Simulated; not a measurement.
Geometry optimisation: input, command and trajectory.

```yaml
crystal:
  lattice:
    - [3.6824833998, 0.0, 0.0]
    - [-1.8412416999, 3.1891241733, 0.0]
    - [0.0, 0.0, 5.42638]
  atoms:
    - { symbol: Pt, position: [0.33333333, 0.66666667, 0.008069] }
    - { symbol: Se, position: [0.0, 0.0, 0.76167] }
    - { symbol: S, position: [0.66666667, 0.33333333, 0.230261] }
basis:
  ecutwfc: 420
kpoints:
  mp_grid: { grid: [6, 6, 4] }
hamiltonian:
  xc: pbesol
scf:
  occupations: { method: gaussian, width: 0.1 }
  lower_state_search: "off"
output:
  forces: true
  stress: true
  eigenvalues: true
relax:
  adjacent_minimum: "off"
  f_tol: 0.04
  max_steps: 70
  cell: { stress_tol: 0.4 }
```

```bash
dft run input.yaml --threads 1 --pin off --max-ram 2560MiB --backend cpu --events-out ev --progress --plain --runs-dir out
```

Computed with an electronic-structure code, DFT PBEsol, scalar-relativistic, plane waves, PAW.

Of 7 frames 7 are shown, positions in Å and forces in eV/Å; the SCF threshold varies from step to step. Steps run on the plane waves of an earlier cell, with a Pulay correction in the pressure. The basis is chosen afresh for the last frame, the zero of the energies, and at times for earlier ones too; energy and pressure step there, also at an unchanged geometry.

```xyz
3
Lattice="3.6825 0.0000 0.0000 -1.8412 3.1891 0.0000 0.0000 0.0000 5.4264" Properties=species:S:1:pos:R:3:forces:R:3 pbc="T T T" step=1 free_energy_over_end_meV_per_atom=24.29 pressure_GPa=-5.01
Pt    0.0000    2.1261    0.0438    0.0000    0.0000   -0.0480
Se    0.0000    0.0000    4.1331    0.0000    0.0000    0.5065
S     1.8412    1.0630    1.2495    0.0000    0.0000   -0.4584
3
Lattice="3.6034 0.0000 0.0000 -1.8017 3.1206 0.0000 0.0000 0.0000 5.2551" Properties=species:S:1:pos:R:3:forces:R:3 pbc="T T T" step=2 free_energy_over_end_meV_per_atom=11.92 pressure_GPa=2.73
Pt    0.0000    2.0804    0.0357    0.0000    0.0000    0.2848
Se    0.0000    0.0000    3.9866    0.0000    0.0000   -0.4071
S     1.8017    1.0402    1.2328    0.0000    0.0000    0.1222
3
Lattice="3.6367 0.0000 0.0000 -1.8184 3.1495 0.0000 0.0000 0.0000 5.2023" Properties=species:S:1:pos:R:3:forces:R:3 pbc="T T T" step=3 free_energy_over_end_meV_per_atom=6.14 pressure_GPa=-0.01
Pt    0.0000    2.0997    0.0432    0.0000    0.0000    0.0398
Se    0.0000    0.0000    3.9307    0.0000    0.0000   -0.0605
S     1.8184    1.0498    1.2284    0.0000    0.0000    0.0207
3
Lattice="3.6464 0.0000 0.0000 -1.8232 3.1579 0.0000 0.0000 0.0000 5.0355" Properties=species:S:1:pos:R:3:forces:R:3 pbc="T T T" step=4 free_energy_over_end_meV_per_atom=2.39 pressure_GPa=-0.34
Pt    0.0000    2.1053    0.0469    0.0000    0.0000   -0.0453
Se    0.0000    0.0000    3.7624    0.0000    0.0000    0.0351
S     1.8232    1.0526    1.2263    0.0000    0.0000    0.0102
3
Lattice="3.6663 0.0000 0.0000 -1.8331 3.1751 0.0000 0.0000 0.0000 4.7704" Properties=species:S:1:pos:R:3:forces:R:3 pbc="T T T" step=5 free_energy_over_end_meV_per_atom=-0.30 pressure_GPa=0.32
Pt    0.0000    2.1167    0.0473    0.0000    0.0000   -0.0525
Se    0.0000    0.0000    3.5155    0.0000    0.0000   -0.0092
S     1.8331    1.0584    1.2076    0.0000    0.0000    0.0616
3
Lattice="3.6620 0.0000 0.0000 -1.8310 3.1713 0.0000 0.0000 0.0000 4.8237" Properties=species:S:1:pos:R:3:forces:R:3 pbc="T T T" step=6 free_energy_over_end_meV_per_atom=-0.40 pressure_GPa=-0.04
Pt    0.0000    2.1142    0.0452    0.0000    0.0000   -0.0041
Se    0.0000    0.0000    3.5626    0.0000    0.0000    0.0120
S     1.8310    1.0571    1.2160    0.0000    0.0000   -0.0078
3
Lattice="3.6620 0.0000 0.0000 -1.8310 3.1713 0.0000 0.0000 0.0000 4.8237" Properties=species:S:1:pos:R:3:forces:R:3 pbc="T T T" step=7 free_energy_over_end_meV_per_atom=0.00 pressure_GPa=-0.04
Pt    0.0000    2.1142    0.0452    0.0000    0.0000   -0.0041
Se    0.0000    0.0000    3.5626    0.0000    0.0000    0.0119
S     1.8310    1.0571    1.2160    0.0000    0.0000   -0.0078
```

The run took 19 s on 1 thread of AMD EPYC 7B13 (Zen 3), on a shared host, peak memory 0.42 GiB.

The k mesh is coarse. Spin–orbit coupling is left out, which can shift energies with elements as heavy as these. The cell holds layers, and where no dispersion correction was added their binding is poorly described.